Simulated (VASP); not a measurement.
# MoSe2 in VASP: further runs

The runs below take MoSe2 through single point, with PBE.

All numbers are computed with VASP 6.6.1; they aren't measurements. Logs are shortened: lines on timing, memory, paths and dates and some standing lists are left out, and cuts for length are marked.

### Step 1. The structure

The cell holds a slab with vacuum, 12 atoms: a = 3.288 Å, b = 3.288 Å, c = 26.575 Å, α = 90.00°, β = 90.00°, γ = 120.00°.

### Step 2. Single point, PBE

File INCAR:

```
PREC = Accurate
ENCUT = 400
EDIFF = 1E-7
ISMEAR = 0
SIGMA = 0.05
LREAL = False
LASPH = True
NELM = 120
ALGO = Normal
ISIF = 2
LWAVE = False
LCHARG = False
LDIPOL = True
IDIPOL = 3
DIPOL = 0.5 0.5 0.500
GGA = PE
NBANDS = 72
LVHAR = True
LVACPOTAV = True
```

File KPOINTS:

```
Automatic mesh
0
Gamma
  8 8 1
```

File POSCAR:

```
MoSe2
1.0
    3.2879993385      0.0000000000      0.0000000000
   -1.6439996692      2.8474909548      0.0000000000
    0.0000000000      0.0000000000     26.5750000000
Se Mo
8 4
Direct
    0.3333333333      0.6666666666      0.0752587018
    0.3333333333      0.6666666666      0.1966133584
    0.6666666667      0.3333333334      0.3179680151
    0.6666666667      0.3333333334      0.4393226717
    0.3333333333      0.6666666666      0.5606773283
    0.3333333333      0.6666666666      0.6820319849
    0.6666666667      0.3333333334      0.8033866416
    0.6666666667      0.3333333334      0.9247412982
    0.6666666667      0.3333333334      0.1359360301
    0.3333333333      0.6666666666      0.3786453434
    0.6666666667      0.3333333334      0.6213546566
    0.3333333333      0.6666666666      0.8640639699
```

Potentials or basis: VASP PAW PBE potentials, release 64 (Se, Mo_sv).

Launch:

```sh
cat potpaw_PBE.64/Se/POTCAR potpaw_PBE.64/Mo_sv/POTCAR > POTCAR
mpirun -np 1 vasp_std > vasp.out
```

OUTCAR:

```text
PREC = Accurate
   ENCUT = 400
   EDIFF = 1E-7
   ISMEAR = 0
   LREAL = False
   LASPH = True
   NELM = 120
   ISIF = 2
   GGA = PE

 Found     10 irreducible k-points:

 Following reciprocal coordinates:
            Coordinates               Weight
  0.000000  0.000000  0.000000      1.000000
  0.125000  0.000000  0.000000      6.000000
  0.250000  0.000000  0.000000      6.000000
  0.375000 -0.000000  0.000000      6.000000
  0.500000  0.000000  0.000000      3.000000
  0.125000  0.125000  0.000000      6.000000
   k-points           NKPTS =     10   k-points in BZ     NKDIM =     10   number of bands    NBANDS=     72
   number of dos      NEDOS =    301   number of ions     NIONS =     12
   total plane-waves  NPLWV = 103680
   dimension x,y,z NGX =    24 NGY =   24 NGZ =  180
   dimension x,y,z NGXF=    48 NGYF=   48 NGZF=  360
   ions per type =               8   4
   NGX,Y,Z   is equivalent  to a cutoff of  12.13, 12.13, 11.26 a.u.
   NGXF,Y,Z  is equivalent  to a cutoff of  24.27, 24.27, 22.52 a.u.
 SYSTEM =  unknown system
   PREC   = accura    normal or accurate (medium, high low for compatibility)
   ISTART =      0    job   : 0-new  1-cont  2-samecut
   ICHARG =      2    charge: 1-file 2-atom 10-const
   ISPIN  =      1    spin polarized calculation?
   LNONCOLLINEAR =      F non collinear calculations
   LSORBIT =      F    spin-orbit coupling
   LASPH  =      T    aspherical Exc in radial PAW
   ENCUT  =  400.0 eV  29.40 Ry    5.42 a.u.   5.36  5.36 43.34*2*pi/ulx,y,z
   NELM   =    120;   NELMIN=  2; NELMDL= -5     # of ELM steps
   EDIFF  = 0.1E-06   stopping-criterion for ELM
   LREAL  =      F    real-space projection
   EDIFFG = 0.1E-05   stopping-criterion for IOM
   NSW    =      0    number of steps for IOM
   IBRION =     -1    ionic relax: 0-MD 1-quasi-New 2-CG
   NFREE  =      0    steps in history (QN), initial steepest desc. (CG)
   ISIF   =      2    stress and relaxation
   ISYM   =      2    0-nonsym 1-usesym 2-fastsym
   POTIM  = 0.5000    time-step for ionic-motion
   TEBEG  =    0.0;   TEEND  =   0.0 temperature during run
   PSTRESS=    0.0 pullay stress
   NELECT =     104.0000    total number of electrons
   NUPDOWN=      -1.0000    fix difference up-down
   EMIN   =  10.00;   EMAX   =-10.00  energy-range for DOS
   EFERMI =   0.00;   METHOD = LEGACY
   ISMEAR =     0;   SIGMA  =   0.05  broadening in eV -4-tet -1-fermi 0-gaus
   EFERMI_NEDOS =   21; number of points for ismear=-14 and -15
   IALGO  =     38    algorithm
   IMIX   =      4    mixing-type and parameters
     AMIX     =   0.40;   BMIX     =  1.00
     AMIX_MAG =   1.60;   BMIX_MAG =  1.00
  volume/ion in A,a.u.               =      20.73       139.92
  Fermi-wavevector in a.u.,A,eV,Ry     =   1.224043  2.313107 20.385369  1.498282
  Thomas-Fermi vector in A             =   2.359132
   LORBIT       =      0    0 simple, 1 ext, 2 COOP (PROOUT), +10 PAW based schemes
   GGA     = PE    functional components
   LHFCALC =     F    Hartree Fock is set to
   AEXX    =    0.0000 exact exchange contribution
   IVDW    =     0    specifies the selected vdW correction
   LEPSILON=     F    determine dielectric tensor
   LRPA    =     F    only Hartree local field effects (RPA)
 non-spin polarized calculation
 Gauss-broadening in eV      SIGMA  =   0.05
  energy-cutoff  :      400.00
  volume of cell :      248.81
 maximum number of plane-waves:      4587
 NGX is ok and might be reduce to    24
   NGX = 11   NGY = 11   NGZ = 87

 dipolmoment           0.000000      0.000000     -0.000000 electrons x Angstroem

 number of electron     104.0000001 magnetization

 dipolmoment           0.000000      0.000000      0.000000 electrons x Angstroem

 Free energy of the ion-electron system (eV)
  ---------------------------------------------------
  ext. energy  EPLUGINS =         0.00000000
  ---------------------------------------------------
  free energy    TOTEN  =       -79.46927469 eV

  energy without entropy =      -79.46927469  energy(sigma->0) =      -79.46927469

 E-fermi :   6.5223     XC(G=0): -10.4190

 val. band max:        6.2202433098   @ k =   0.0000   0.0000   0.0000
 cond. band min:       7.2229514336   @ k =   0.2500   0.1250   0.0000
 fundamental gap:      1.0027081238
 Fermi energy:         6.5222954912

 k-point     1 :       0.0000    0.0000    0.0000
  band No.  band energies     occupation
      1     -55.0360      2.00000
      2     -55.0360      2.00000
      3     -55.0342      2.00000
      4     -55.0342      2.00000
      5     -29.2189      2.00000
      6     -29.2188      2.00000
[... 56 lines left out ...]
     63       9.0293      0.00000
     64       9.0293      0.00000

 k-point     2 :       0.1250    0.0000    0.0000
  band No.  band energies     occupation
      1     -55.0323      2.00000
      2     -55.0323      2.00000
      3     -55.0304      2.00000
      4     -55.0304      2.00000
      5     -29.2099      2.00000
      6     -29.2098      2.00000
[... 56 lines left out ...]
     63       8.7273      0.00000
     64       8.8003      0.00000

 k-point     3 :       0.2500    0.0000    0.0000
  band No.  band energies     occupation
      1     -55.0233      2.00000
      2     -55.0233      2.00000
      3     -55.0215      2.00000
      4     -55.0215      2.00000
      5     -29.1883      2.00000
      6     -29.1881      2.00000
[... 56 lines left out ...]
     63       8.7129      0.00000
     64       8.9214      0.00000

 k-point     4 :       0.3750   -0.0000    0.0000
  band No.  band energies     occupation
      1     -55.0143      2.00000
      2     -55.0143      2.00000
      3     -55.0125      2.00000
      4     -55.0125      2.00000
      5     -29.2834      2.00000
      6     -29.2833      2.00000
[... 56 lines left out ...]
     63       9.3162      0.00000
     64       9.7495      0.00000

 k-point     5 :       0.5000    0.0000    0.0000
  band No.  band energies     occupation
      1     -55.0105      2.00000
      2     -55.0105      2.00000
      3     -55.0087      2.00000
      4     -55.0087      2.00000
      5     -29.3234      2.00000
      6     -29.3234      2.00000
[... 56 lines left out ...]
     63       9.5012      0.00000
     64       9.8533      0.00000

 k-point     6 :       0.1250    0.1250    0.0000
  band No.  band energies     occupation
      1     -55.0259      2.00000
      2     -55.0259      2.00000
      3     -55.0241      2.00000
      4     -55.0241      2.00000
      5     -29.1946      2.00000
      6     -29.1945      2.00000
[... 56 lines left out ...]
     63       8.4140      0.00000
     64       8.4493      0.00000

 [... further k-points ...]

 [bands above 64 left out]

------------------------ aborting loop because EDIFF is reached ----------------------------------------

  FORCE on cell =-STRESS in cart. coord.  units (eV):
  Direction    XX          YY          ZZ          XY          YZ          ZX
  --------------------------------------------------------------------------------------
  -------------------------------------------------------------------------------------
  Total        9.2571454      9.2571454     17.1784215      0.0000000      0.0000000      0.0000000
  in kB       59.6101647     59.6101647    110.6181752      0.0000000      0.0000000      0.0000000
  external PRESSURE =      76.6128348 kB  Pullay stress =       0.0000000 kB

 VOLUME and BASIS-vectors are now :
 -----------------------------------------------------------------------------
  energy-cutoff  :      400.00
  volume of cell :      248.81
      direct lattice vectors                 reciprocal lattice vectors
     3.287999339  0.000000000  0.000000000     0.304136314  0.175593183  0.000000000
    -1.643999669  2.847490955  0.000000000     0.000000000  0.351186366  0.000000000
     0.000000000  0.000000000 26.575000000     0.000000000  0.000000000  0.037629351

 POSITION                                       TOTAL-FORCE (eV/Angst)
 -----------------------------------------------------------------------------------
      0.00000      1.89833      2.00000        -0.000000     -0.000000     -1.235902
      0.00000      1.89833      5.22500        -0.000000      0.000000      1.149227
      1.64400      0.94916      8.45000        -0.000000     -0.000000     -1.148041
      1.64400      0.94916     11.67500         0.000000     -0.000000      1.147435
      0.00000      1.89833     14.90000        -0.000000     -0.000000     -1.147435
      0.00000      1.89833     18.12500        -0.000000      0.000000      1.148041
      1.64400      0.94916     21.35000         0.000000     -0.000000     -1.149227
      1.64400      0.94916     24.57500        -0.000000      0.000000      1.235902
      1.64400      0.94916      3.61250         0.000000     -0.000000     -0.033441
      0.00000      1.89833     10.06250        -0.000000      0.000000     -0.000161
      1.64400      0.94916     16.51250        -0.000000     -0.000000      0.000161
      0.00000      1.89833     22.96250         0.000000      0.000000      0.033441
 -----------------------------------------------------------------------------------
    total drift:                               -0.000000      0.000000      0.000000

  FREE ENERGIE OF THE ION-ELECTRON SYSTEM (eV)
  ---------------------------------------------------
  free  energy   TOTEN  =       -79.4692746898 eV

  energy  without entropy=      -79.4692746898  energy(sigma->0) =      -79.46927469
```

It took 3.2 min on 1 thread of Intel Xeon Platinum 8259CL at 2.50GHz (Skylake/Cascade Lake), shared host; peak memory 0.35 GiB.

The run converged, but some of its settings lie outside the range that counts as converged, so its numbers aren't taken as properties of the slab.

What came out:

- Free energy: -79.4693 eV
- Largest force: 1.236 eV/Å
- Band gap on the k mesh: 1.00 eV, indirect (least direct gap 1.66 eV)

Caveat: the cell's inner coordinates are idealised or old, which leaves forces on the atoms.

### Step 3. Single point, PBE

This run uses another cell than the first one, of 22.29 Å³/atom, 1.075 times its volume.

INCAR is that of step 2.

KPOINTS is that of step 2.

File POSCAR:

```
MoSe2
1.0
    3.2879993385      0.0000000000      0.0000000000
   -1.6439996692      2.8474909548      0.0000000000
    0.0000000000      0.0000000000     28.5750000000
Se Mo
8 4
Direct
    0.3333333333      0.6666666666      0.1049868766
    0.3333333333      0.6666666666      0.2178477690
    0.6666666667      0.3333333334      0.3307086614
    0.6666666667      0.3333333334      0.4435695538
    0.3333333333      0.6666666666      0.5564304462
    0.3333333333      0.6666666666      0.6692913386
    0.6666666667      0.3333333334      0.7821522310
    0.6666666667      0.3333333334      0.8950131234
    0.6666666667      0.3333333334      0.1614173228
    0.3333333333      0.6666666666      0.3871391076
    0.6666666667      0.3333333334      0.6128608924
    0.3333333333      0.6666666666      0.8385826772
```

Potentials or basis: VASP PAW PBE potentials, release 64 (Se, Mo_sv).

Launch:

```sh
cat potpaw_PBE.64/Se/POTCAR potpaw_PBE.64/Mo_sv/POTCAR > POTCAR
mpirun -np 1 vasp_std > vasp.out
```

It took 3 min on 1 thread of Intel Xeon Platinum 8259CL at 2.50GHz (Skylake/Cascade Lake), shared host; peak memory 0.36 GiB.

The run converged, but some of its settings lie outside the range that counts as converged, so its numbers aren't taken as properties of the slab.

Results:

```
Free energy            : -79.4695 eV
Largest force          : 1.240 eV/Å
Band gap on the k mesh : 1.04 eV, indirect (least direct gap 1.66 eV)
```

Caveat: the cell's inner coordinates are idealised or old, which leaves forces on the atoms.

### Step 4. Single point, PBE

This run uses another cell than the first one, of 26.98 Å³/atom, 1.301 times its volume.

INCAR, as its differences from that of step 3:

```diff
@@ -1,3 +1,3 @@
 PREC = Accurate
-ENCUT = 400
+ENCUT = 300
 EDIFF = 1E-7
```

KPOINTS is that of step 3.

File POSCAR:

```
MoSe2
1.0
    3.2879993385      0.0000000000      0.0000000000
   -1.6439996692      2.8474909548      0.0000000000
    0.0000000000      0.0000000000     34.5750000000
Se Mo
8 4
Direct
    0.3333333333      0.6666666666      0.1735357918
    0.3333333333      0.6666666666      0.2668112798
    0.6666666667      0.3333333334      0.3600867679
    0.6666666667      0.3333333334      0.4533622560
    0.3333333333      0.6666666666      0.5466377440
    0.3333333333      0.6666666666      0.6399132321
    0.6666666667      0.3333333334      0.7331887202
    0.6666666667      0.3333333334      0.8264642082
    0.6666666667      0.3333333334      0.2201735358
    0.3333333333      0.6666666666      0.4067245119
    0.6666666667      0.3333333334      0.5932754881
    0.3333333333      0.6666666666      0.7798264642
```

Potentials or basis: VASP PAW PBE potentials, release 64 (Se, Mo_sv).

Launch:

```sh
cat potpaw_PBE.64/Se/POTCAR potpaw_PBE.64/Mo_sv/POTCAR > POTCAR
mpirun -np 1 vasp_std > vasp.out
```

OUTCAR:

```text
PREC = Accurate
   ENCUT = 300
   EDIFF = 1E-7
   ISMEAR = 0
   LREAL = False
   LASPH = True
   NELM = 120
   ISIF = 2
   GGA = PE

 Found     10 irreducible k-points:

 Following reciprocal coordinates:
            Coordinates               Weight
  0.000000  0.000000  0.000000      1.000000
  0.125000  0.000000  0.000000      6.000000
  0.250000  0.000000  0.000000      6.000000
  0.375000  0.000000  0.000000      6.000000
  0.500000  0.000000  0.000000      3.000000
  0.125000  0.125000  0.000000      6.000000
[... 494 lines left out ...]
 -----------------------------------------------------------------------------
  energy-cutoff  :      300.00
  volume of cell :      323.71
      direct lattice vectors                 reciprocal lattice vectors
     3.287999339  0.000000000  0.000000000     0.304136314  0.175593183  0.000000000
    -1.643999669  2.847490955  0.000000000     0.000000000  0.351186366  0.000000000
     0.000000000  0.000000000 34.575000000     0.000000000  0.000000000  0.028922632

 POSITION                                       TOTAL-FORCE (eV/Angst)
 -----------------------------------------------------------------------------------
      0.00000      1.89833      6.00000        -0.000000      0.000000     -1.240074
      0.00000      1.89833      9.22500        -0.000000      0.000000      1.151027
      1.64400      0.94916     12.45000        -0.000000     -0.000000     -1.148936
      1.64400      0.94916     15.67500        -0.000000      0.000000      1.148592
      0.00000      1.89833     18.90000         0.000000     -0.000000     -1.148592
      0.00000      1.89833     22.12500         0.000000     -0.000000      1.148936
      1.64400      0.94916     25.35000         0.000000     -0.000000     -1.151027
      1.64400      0.94916     28.57500         0.000000     -0.000000      1.240074
      1.64400      0.94916      7.61250         0.000000      0.000000     -0.040472
      0.00000      1.89833     14.06250         0.000000     -0.000000     -0.000671
      1.64400      0.94916     20.51250        -0.000000      0.000000      0.000671
      0.00000      1.89833     26.96250         0.000000      0.000000      0.040472
 -----------------------------------------------------------------------------------
    total drift:                               -0.000000      0.000000      0.000000

  FREE ENERGIE OF THE ION-ELECTRON SYSTEM (eV)
  ---------------------------------------------------
  free  energy   TOTEN  =       -79.4723052761 eV

  energy  without entropy=      -79.4723052761  energy(sigma->0) =      -79.47230528

 vacuum level on the upper side and lower side of the slab         8.540         8.540
```

stdout:

```text
POSCAR found type information on POSCAR SeMo
 POSCAR found :  2 types and      12 ions
 scaLAPACK will be used
 LDA part: xc-table for (Slater+PW92), standard interpolation
 POSCAR, INCAR and KPOINTS ok, starting setup
 FFT: planning ... GRIDC
 FFT: planning ... GRID_SOFT
 FFT: planning ... GRID
 WAVECAR not read
 entering main loop
 -----------------------------------------------------------------------------
|                                                                             |
|           W    W    AA    RRRRR   N    N  II  N    N   GGGG   !!!           |
|           W    W   A  A   R    R  NN   N  II  NN   N  G    G  !!!           |
|           W    W  A    A  R    R  N N  N  II  N N  N  G       !!!           |
|           W WW W  AAAAAA  RRRRR   N  N N  II  N  N N  G  GGG   !            |
|           WW  WW  A    A  R   R   N   NN  II  N   NN  G    G                |
|           W    W  A    A  R    R  N    N  II  N    N   GGGG   !!!           |
|                                                                             |
|     Did not find any points to average over, which means that no vacuum     |
|     field-free region was found. Please increase the size of  your cell     |
|     in the dimension of the dipole correction to obtain accurate            |
|     workfunction values.                                                    |
|                                                                             |
 -----------------------------------------------------------------------------
```

Wall time 3.3 min (1 thread of Intel Xeon Platinum 8259CL at 2.50GHz (Skylake/Cascade Lake), shared host); peak memory 0.3 GiB.

These settings aren't checked as converged: the numbers below hold their error.

Results:

```
Free energy                            : -79.4723 eV
Largest force                          : 1.240 eV/Å
Band gap on the k mesh                 : 1.04 eV, indirect (least direct gap 1.66 eV)
Ionisation potential of the upper face : 4.90 eV
```

Caveat: the cutoff is under 1.25 times the usual one of these potentials, so pressure, stress and relaxed cells hold a basis-set (Pulay) error; the cell's inner coordinates are idealised or old, which leaves forces on the atoms.

[end of part 1 of 2]
